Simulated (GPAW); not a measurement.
The system is Sb.

```
Sb
1.0
     3.11729    0.00000    0.00000
     0.00000    3.11729    0.00000
     0.00000    0.00000    3.11729
Sb
1
Cartesian
  0.0000 0.0000 0.0000
```

This isn't the form of Sb at room conditions, which is rhombohedral.

The cell isn't the ideal one: volume scaled by 0.96.

* Program: GPAW 26.7.0
* Task: relaxation of cell and atoms
* Functional: PBEsol
* Potentials or basis: PAW data sets generated in the run's folder for this functional
* Cutoff: 600 eV
* Basis: pw
* k mesh: 9 × 9 × 9
* Occupations: fermi-dirac, width 0.05 eV
* Spin: no spin polarisation

At the start: pressure -3.5 GPa; volume 30.29 Å³/atom.

Q: Where does the relaxation end?

A: Over 3 steps the energy falls by 22.6 meV/atom and the volume is 28.23 Å³/atom (-6.8 %); space group Pm-3m (No. 221, to 0.05 Å).

The path:
```csv
step,energy change (eV),largest force (eV/Å),pressure (GPa),volume (Å³)
1,0.0000,0.0000,-3.48,30.29
2,-0.0147,0.0000,-2.15,29.45
3,-0.0226,0.0000,0.23,28.23
```

Final structure:
```cif
data_structure
_symmetry_space_group_name_H-M 'P 1'
_symmetry_Int_Tables_number 1
_cell_length_a 3.0449
_cell_length_b 3.0449
_cell_length_c 3.0449
_cell_angle_alpha 90.000
_cell_angle_beta 90.000
_cell_angle_gamma 90.000
_cell_volume 28.23
loop_
_atom_site_label
_atom_site_type_symbol
_atom_site_fract_x
_atom_site_fract_y
_atom_site_fract_z
_atom_site_occupancy
Sb1 Sb 0.00000 0.00000 0.00000 1
```

Caveat: the real-space grid changes only in steps as the cell moves.

The PBEsol cell relaxation behind this took 27 s of wall time on one thread of Arm Neoverse V1. The host was shared, so the time is rough.
